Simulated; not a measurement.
**KNaCl2 (R-3m): zone-centre phonons and dielectric response**

Perturbation theory with PBEsol in a plane-wave code on the PBEsol cell, ground state and force constants on a 6×6×6 mesh. Calculated for a static, non-magnetic cell.

Space group R-3m (No. 166), trigonal; a = 4.173 Å, c = 20.675 Å in the conventional setting, 25.98 Å³ an atom. Around K lie 6 Cl at 3.07 Å; around Na lie 6 Cl at 2.86 Å; around Cl lie 3 Na at 2.86 Å and 3 K at 3.07 Å.

```
K Na Cl
1.0
     2.08634    1.20455    6.89167
    -2.08634    1.20455    6.89167
     0.00000   -2.40910    6.89167
K Na Cl
1 1 2
Direct
  0.50000 0.50000 0.50000
  0.00000 0.00000 0.00000
  0.74120 0.74120 0.74120
  0.25880 0.25880 0.25880
```

Optical modes without the longitudinal term:
```tsv
ω (cm⁻¹)	degeneracy	IR intensity, summed over the level ((D/Å)²/amu)
111	2	0.00
114	2	0.02
148	2	7.18
151	1	3.47
161	1	0.00
185	1	0.13
```

The zone-centre optical frequencies run from 111 to 185 cm⁻¹, none imaginary (the rest of the zone wasn't tested). With the long-range field the highest mode reaches 230 cm⁻¹. Of the real levels 4 are infrared active, the strongest at 148 cm⁻¹.

The clamped-ion dielectric constant comes out as 2.48 along x and y, 2.50 along z. With the ions relaxed, ε⁰ is 5.9 along x and y, 5.7 along z. Born charges, averaged over directions: K +1.12, Na +1.11, Cl -1.11 e.

For comparison, on the r2SCAN cell the mean ε∞ is 2.34 with r2SCAN (ground state on 6×6×6; least gap 5.79 eV), 2.43 with PBE (ground state on 6×6×6; least gap 5.10 eV).

Timing: 8 timed runs behind this needed 4.4 s to 3.1 min of wall time each (median 18 s), on 2 threads of Arm Neoverse V2. For example: PBE band structure (4 atoms), 4.4 s; PBEsol relaxation (4 atoms), 8.1 s; PBE relaxation (4 atoms), 8.9 s; r2SCAN single point (4 atoms), 12 s; r2SCAN relaxation (4 atoms), 25 s; PBEsol phonon run, 1.8 min. Each time covers all that its run computed. The hosts were shared with other jobs. The program was a development build.
